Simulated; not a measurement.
# Te2Mo: element swaps in one structure

The task here is to estimate one member of a computed series from the others.

Computed with an electronic-structure code (DFT LDA, scalar-relativistic, plane waves, PAW, unless a step's input says otherwise).

1 further run of the same task is left out (set aside as unsound or not needed). Runs told in other sessions of the task aren't counted.

**The structure to begin with**

Symmetry: P2_1/m, No. 11, monoclinic system. The conventional cell has a = 6.294 Å, b = 3.439 Å, c = 13.373 Å, α = 90.00°, β = 93.81°, γ = 90.00°. Te (site symmetry m) is surrounded by 3 Mo at 2.76 to 2.78 Å. Te (site symmetry m) has 3 Mo at 2.68 Å in its first shell of neighbours. Around Mo (site symmetry m) lie 6 Te at 2.68 to 2.78 Å and 2 Mo at 2.86 Å.

Coordinates:

```xyz
12
Lattice="6.2931 0.0000 -0.0772 0.0000 3.4385 0.0000 -0.7250 0.0000 13.3538" Properties=species:S:1:pos:R:3 pbc="T T T"
Te    1.9488    0.0000   11.9230
Te    3.6192    1.7193    1.3536
Te    5.0815    1.7193   11.2415
Te    0.4865    0.0000    2.0352
Te    2.3132    1.7193    8.6776
Te    3.2549    0.0000    4.5991
Te    5.5049    0.0000    8.0075
Te    0.0631    1.7193    5.2692
Mo    4.4291    0.0000   13.1859
Mo    1.1389    1.7193    0.0908
Mo    3.9230    1.7193    6.5372
Mo    1.6450    0.0000    6.7395
```

It goes back to an entry of the Materials Project.

It is the result of an earlier relaxation at this level (volume 24.06 Å³/atom; gap on the mesh: none (metal)).

Set-up of the first run:

Input file input.yaml:

```yaml
crystal:
  lattice:
    - [5.707901162, 0.0, -0.0699870027]
    - [0.0, 3.1187628856, 0.0]
    - [-0.6576150557, 0.0, 12.1120673486]
  atoms:
    - { symbol: S, position: [0.4128188852, 0.0, 0.8952410172] }
    - { symbol: S, position: [0.5871811148, 0.5, 0.1047589828] }
    - { symbol: S, position: [0.9050707917, 0.5, 0.8470485755] }
    - { symbol: S, position: [0.0949292083, 0.0, 0.1529514246] }
    - { symbol: S, position: [0.4427331204, 0.5, 0.6523792675] }
    - { symbol: S, position: [0.5572668796, 0.0, 0.3476207325] }
    - { symbol: S, position: [0.9444726609, 0.0, 0.605097672] }
    - { symbol: S, position: [0.0555273391, 0.5, 0.394902328] }
    - { symbol: W, position: [0.8181143092, 0.0, 0.992151364] }
    - { symbol: W, position: [0.1818856908, 0.5, 0.007848636] }
    - { symbol: W, position: [0.6802434265, 0.5, 0.4934677338] }
    - { symbol: W, position: [0.3197565736, 0.0, 0.5065322662] }
basis:
  ecutwfc: 420
kpoints:
  mp_grid: { grid: [4, 6, 2] }
hamiltonian:
  xc: lda
scf:
  occupations: { method: gaussian, width: 0.1 }
output:
  forces: true
  stress: true
  eigenvalues: true
```

Launch:

```console
dft run input.yaml --threads 2 --pin off --max-ram 5120MiB --backend cpu --events-out ev --progress --plain --runs-dir out
```

Among the steps run: A first look at the start (WS2); A loose first relaxation (WS2); The relaxation (WS2).

One table of the session follows, with a row left open; its other results are not shown here.

Lengths are those of the vectors of the cell that was run:

```
            swap  volume (Å³/atom)  a (Å)  b (Å)   c (Å)  ΔH_f (eV/atom)
            none             24.06  6.294  3.439  13.373          -0.271
 Mo → Cr, Te → O              9.46  4.605  2.681   9.221          -1.961
Mo → Ru, Te → Sb             21.42  6.410  3.219  12.542          -0.050
  Mo → W, Te → S                 ?      ?      ?       ?               ?
```

**Question.** Estimate the row for Mo → W, Te → S.

The run gave: volume (Å³/atom): 17.38; a (Å): 5.644; b (Å): 3.168; c (Å): 11.728; ΔH_f (eV/atom): -0.763. In the column «volume (Å³/atom)» it lies between Mo → Cr, Te → O (9.46) and Mo → Ru, Te → Sb (21.42).

Lengths are those of the computed cell. ΔH_f is taken against the elements in their standard states, computed with the same functional; temperature and zero-point motion are left out. Rows of earlier swaps come from the sessions before.

To keep in mind: Warnings in the runs' records: structure snapped to symmetry.

Wall times with 12 atoms in the input: LDA single point, 5.2 s; LDA cell relaxation (5 runs), 45 s to 5.1 min each. They ran on 2 threads of virtual AMD Turin (Zen 5). This isn't a like-for-like benchmark. The hosts were shared, so the times are rough. The program was a development build.
